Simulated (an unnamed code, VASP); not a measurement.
This is a calculation of CaH2O2 (Portlandite) for the unnamed code.

input.yaml

```yaml
crystal:
  lattice:
    - [3.6127689046, 0.0, 0.0]
    - [-1.8063844523, 3.1287496494, 0.0]
    - [0.0, 0.0, 4.9435241266]
  atoms:
    - { symbol: Ca, position: [0.0, 0.0, 0.0] }
    - { symbol: O, position: [0.6666666667, 0.3333333333, 0.2341] }
    - { symbol: O, position: [0.3333333333, 0.6666666667, 0.7659] }
    - { symbol: H, position: [0.6666666667, 0.3333333333, 0.4285] }
    - { symbol: H, position: [0.3333333333, 0.6666666667, 0.5715] }
hamiltonian:
  xc: pbe
  pseudopotentials: { kind: paw }
kpoints:
  mp_grid: { grid: [9, 9, 6] }
scf:
  occupations: { method: fermi_dirac, width: 0.05 }
output:
  forces: true
  stress: true
  eigenvalues: true
```

Potentials or basis: unnamed-code PAW.

Command:

```bash
$ dft run input.yaml --threads 2 --pin off --max-ram 5120MiB --backend cpu --events-out ev --progress --plain --runs-dir out
```

Set up the same calculation for VASP 6.6.1. Potentials there: VASP PAW PBE potentials, release 64 (Ca_sv, O, H).

As run (the cutoff follows the program's own potentials):

File INCAR:

```
SYSTEM = CaH2O2
ALGO = Normal
EDIFF = 1E-7
ENCUT = 520
GGA = PE
ISIF = 2
ISMEAR = -1
LASPH = .True.
LCHARG = .False.
LREAL = .False.
LWAVE = .False.
NBANDS = 20
NELM = 100
PREC = Accurate
SIGMA = 0.05
```

File KPOINTS:

```
k-points
0
Gamma
  9 9 6
  0 0 0
```

The input POSCAR:

```
CaH2O2
1.0
    3.6127689046      0.0000000000      0.0000000000
   -1.8063844523      3.1287496494      0.0000000000
    0.0000000000      0.0000000000      4.9435241266
Ca O H
1 2 2
Direct
    0.0000000000      0.0000000000      0.0000000000
    0.6666666667      0.3333333333      0.2341000000
    0.3333333333      0.6666666667      0.7659000000
    0.6666666667      0.3333333333      0.4285000000
    0.3333333333      0.6666666667      0.5715000000
```

Potentials or basis: VASP PAW PBE potentials, release 64 (Ca_sv, O, H).

The run is started by

```bash
$ cat potpaw_PBE.64/Ca_sv/POTCAR potpaw_PBE.64/O/POTCAR potpaw_PBE.64/H/POTCAR > POTCAR
$ mpirun -np 1 vasp_std > vasp.out
```

Both were run:

|  | VASP | unnamed code | unnamed code less VASP |
| --- | --- | --- | --- |
| gap on the k mesh at the Fermi level (eV) | 4.17 | 4.20 | +0.024 |
| least direct gap on the mesh (eV) | 4.17 | 4.20 | +0.024 |
| pressure (GPa) | 1.3 | 0.9 | -0.35 |
| largest component of the traceless stress (GPa) | 2.08 | 1.61 | -0.466 |
| rms of the force components (eV/Å) | 0.325 | 0.267 | -0.0575 |

Atom by atom the forces differ by 0.060 eV/Å (rms over components). The functional is the same, so the differences come from potentials, cutoffs and numerics.

Caveats: an odd mesh through Γ misses points on the zone boundary, where band edges often lie (VASP); odd divisions of the mesh miss points on the zone boundary, where band edges often lie, so the gap on the mesh can be too wide (unnamed code); the pressure holds a Pulay correction of +0.6 GPa for the finite cutoff (unnamed code).

How long it took:

- unnamed code: 2 s of wall time on 2 threads of an Intel Xeon at 2.7 GHz, started by `dft run input.yaml --threads 2 --pin off --max-ram 5120MiB --backend cpu --events-out ev --progress --plain --runs-dir out`.

Each time is that of a single run on a host shared with other jobs, which can slow it. A time includes anything else that the run computed. The unnamed code was a development build.
